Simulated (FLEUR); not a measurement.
Crystal: InRh.

```xyz
2
Lattice="3.1960 0.0000 0.0000 0.0000 3.1960 0.0000 0.0000 0.0000 3.1960" Properties=species:S:1:pos:R:3 pbc="T T T"
In    1.5980    1.5980    1.5980
Rh    0.0000    0.0000    0.0000
```

* Program: FLEUR MaX-R8.1 (later development tree)
* Task: single point
* Functional: PBE
* Potentials or basis: all-electron
* Basis: FLAPW
* Kmax: 3.8 1/bohr
* k mesh: 8 × 8 × 8
* Occupations: fermi-dirac, width 0.05 eV
* Spin: no spin polarisation
* Gmax: 11.8 1/bohr
* Muffin-tin radii: In 2.23, Rh 2.47 bohr
* lmax: In 9, Rh 10
* Local orbitals a species: In 5, Rh 5
* Max iterations: 60
* Mixing factor: 0.05
* Mixer: Anderson
* Mixer history: 15
* Density convergence: 1e-05 me/bohr^3

On this cell: largest force zero by symmetry; band gap on the k mesh none (metal or under the smearing width).

The same run follows on a disturbed copy (atoms moved at random, drawn with an rms of 0.05 Å):

```
In Rh
1.0
     3.19600    0.00000    0.00000
     0.00000    3.19600    0.00000
     0.00000    0.00000    3.19600
In Rh
1 1
Cartesian
  1.5309 1.5799 1.5495
  -0.0105 -0.0420 -0.0174
```

Question: What changes?

Answer: The energy (extrapolated to zero smearing) moves by +7.9 meV/atom; largest force 0.462 eV/Å; band gap on the k mesh none (metal or under the smearing width).

Forces on the atoms (eV/Å):
```
In   0.378 -0.162  0.210
Rh  -0.379  0.162 -0.210
```

Run times: of two timed runs behind this (PBE single point; inputs of 2 atoms), the shorter needed 48 s of wall time and the longer 17 min, on one thread of Arm Neoverse V1. Launch command: `inpgen -f crystal.txt -profile fastHighL; fleur_MPI`. The hosts were shared, so the times are rough.
